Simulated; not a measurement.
# Calculated gradients around a point defect for GaN with Ca replacing Ga

Defect: Ca replacing Ga, cell charge -1, 48 atoms; a supercell of GaN (wurtzite type, P6_3mc) built from a COD entry, with the ions relaxed around the defect (PBE).

```yaml
crystal:
  lattice:
    - [6.36000, 0.00000, 0.00000]
    - [-4.77000, 8.26188, 0.00000]
    - [0.00000, 0.00000, 10.33200]
  atoms:
    - { symbol: Ca, position: [0.16941, 0.22945, 0.00093] }
    - { symbol: Ga, position: [0.16620, 0.22181, 0.49869] }
    - { symbol: Ga, position: [0.16725, 0.55701, 0.99836] }
    - { symbol: Ga, position: [0.16467, 0.55596, 0.49941] }
    - { symbol: Ga, position: [0.17193, 0.89196, 0.99860] }
    - { symbol: Ga, position: [0.16623, 0.88734, 0.49968] }
    - { symbol: Ga, position: [0.66202, 0.21634, 0.99688] }
    - { symbol: Ga, position: [0.66743, 0.22278, 0.50040] }
    - { symbol: Ga, position: [0.67300, 0.56104, 0.99772] }
    - { symbol: Ga, position: [0.67045, 0.55668, 0.49945] }
    - { symbol: Ga, position: [0.65963, 0.88547, 0.99708] }
    - { symbol: Ga, position: [0.66388, 0.88599, 0.49985] }
    - { symbol: Ga, position: [0.33403, 0.11040, 0.25399] }
    - { symbol: Ga, position: [0.33515, 0.10971, 0.74798] }
    - { symbol: Ga, position: [0.33467, 0.44527, 0.25444] }
    - { symbol: Ga, position: [0.33744, 0.44935, 0.74614] }
    - { symbol: Ga, position: [0.33240, 0.77682, 0.24805] }
    - { symbol: Ga, position: [0.33161, 0.77698, 0.75133] }
    - { symbol: Ga, position: [0.83120, 0.10941, 0.25353] }
    - { symbol: Ga, position: [0.82780, 0.10832, 0.74801] }
    - { symbol: Ga, position: [0.83223, 0.44277, 0.24722] }
    - { symbol: Ga, position: [0.83331, 0.44381, 0.75052] }
    - { symbol: Ga, position: [0.83381, 0.77792, 0.24788] }
    - { symbol: Ga, position: [0.83433, 0.77786, 0.75074] }
    - { symbol: N, position: [0.16654, 0.22193, 0.21444] }
    - { symbol: N, position: [0.16646, 0.22282, 0.68894] }
    - { symbol: N, position: [0.16649, 0.55406, 0.18800] }
    - { symbol: N, position: [0.16370, 0.55649, 0.68593] }
    - { symbol: N, position: [0.16751, 0.88931, 0.18840] }
    - { symbol: N, position: [0.16532, 0.88693, 0.68628] }
    - { symbol: N, position: [0.66557, 0.22026, 0.18787] }
    - { symbol: N, position: [0.66854, 0.22442, 0.68595] }
    - { symbol: N, position: [0.66640, 0.55517, 0.18756] }
    - { symbol: N, position: [0.67220, 0.55697, 0.68619] }
    - { symbol: N, position: [0.66559, 0.88798, 0.18743] }
    - { symbol: N, position: [0.66335, 0.88479, 0.68673] }
    - { symbol: N, position: [0.33488, 0.10935, 0.44245] }
    - { symbol: N, position: [0.34488, 0.10120, 0.92991] }
    - { symbol: N, position: [0.33625, 0.44759, 0.44288] }
    - { symbol: N, position: [0.36003, 0.47736, 0.92738] }
    - { symbol: N, position: [0.33215, 0.77680, 0.43628] }
    - { symbol: N, position: [0.32527, 0.77477, 0.93866] }
    - { symbol: N, position: [0.82855, 0.10828, 0.44229] }
    - { symbol: N, position: [0.80029, 0.09620, 0.92987] }
    - { symbol: N, position: [0.83290, 0.44375, 0.43562] }
    - { symbol: N, position: [0.83199, 0.44242, 0.93913] }
    - { symbol: N, position: [0.83403, 0.77796, 0.43631] }
    - { symbol: N, position: [0.84099, 0.78274, 0.93860] }
```

Sites (sets of like atoms) are named by element and the number of their first atom in this list.

The defect sits at fractional position (0.1694, 0.2294, 0.0009).

The numbers come from a DFT calculation (PBE, plane waves and PAW, scalar-relativistic, 420 eV cutoff, Γ-centred 4×3×2 k-points, Fermi–Dirac smearing 0.01 eV, cell charge -1).

C_Q = eQV_zz/h, which is 24.18 MHz for Q = 1 b and V_zz = 10²¹ V/m²; η = (V_xx − V_yy)/V_zz.

Moments used: Q(43Ca) = -40.80 mb; Q(14N) = 20.44 mb; Q(69Ga) = 171.0 mb.

The last gradient column comes from a run on the pure host: its own cell of 4 atoms at the same lattice, PBE, 12×12×7 k-points, ions relaxed with PBE. Small differences can come from the two k-meshes. Its pressure is 7 GPa.

**Question.** List the sites by distance from the defect with their parameters.

**Answer.** The run is not spin-polarised.

```csv
site,atoms alike,distance (Å),to the next image (Å),V_zz (10²¹ V/m²),η,C_Q (MHz),V_zz (η) in the pure host
Ca,1,0.00,6.36,-0.91,0.95,0.895,Ga 0.42 (0.00)
N38,1,2.16,4.81,-5.92,0.13,-2.93,0.024 (0.00)
N44,1,2.16,4.83,-6.05,0.06,-2.99,0.024 (0.00)
N40,1,2.18,6.45,-6.06,0.02,-3.00,0.024 (0.00)
N25,1,2.21,6.72,-5.91,0.03,-2.92,0.024 (0.00)
Ga3,1,3.13,5.50,3.82,0.39,15.8,0.42 (0.00)
Ga7,1,3.17,3.20,5.51,0.10,22.8,0.42 (0.00)
Ga15,1,3.17,7.09,-2.99,0.49,-12.4,0.42 (0.00)
Ga9,1,3.18,5.47,3.50,0.86,14.5,0.42 (0.00)
Ga6,1,6.09,6.12,0.80,0.27,3.30,0.42 (0.00)
N41,1,6.57,6.65,-0.13,0.79,-0.065,0.024 (0.00)
```

The nearest sites are listed, then the nearest (where missing) and the farthest of each element: 11 of 48 sites, with |V_zz| up to 3.74 on the others.

Against the pure host, among the host's own atoms, the gradient tensor moves most on N40 at 2.18 Å, by 6.06 along its most changed direction (V_zz from 0.024 to -6.06); on N41, the farthest listed (6.57 Å), it moves by 0.13. On Ga15 and Ga6 the largest value lies along another axis than in the host, so the two V_zz can't be compared directly.

The impurity has 4 N at 2.16–2.21 Å; also 1 N at 3.22 Å.

The defect repeats with the cell of 48 atoms, so it feels its images. Ga7, Ga6 and N41 lie about as near to a second image as to the first, so V_zz and η there (zeros too) aren't those beside a lone defect. The shape of the repeated cell lowers the symmetry of the defect's site from 3m to 1, so η and the spread among like neighbours partly reflect the cell. A uniform background compensates the cell's charge. The cell keeps the host's lattice, and with the defect in it the PBE pressure is 10 GPa (in a charged cell this depends on the convention for the mean potential). Where η is near 1 the sign of V_zz means little.

Of two timed runs behind this (inputs of 4 to 48 atoms), the shorter needed 47 s of wall time and the longer 6.3 min, on 1 to 4 threads of Arm Neoverse N1 or Arm Neoverse V2. Launch command of the longer: `dft run input.yaml --threads 4 --pin off --max-ram 8192MiB --backend cpu --events-out ev --progress --plain --runs-dir out`. The machines were shared, so the times are rough. The program was a development build.
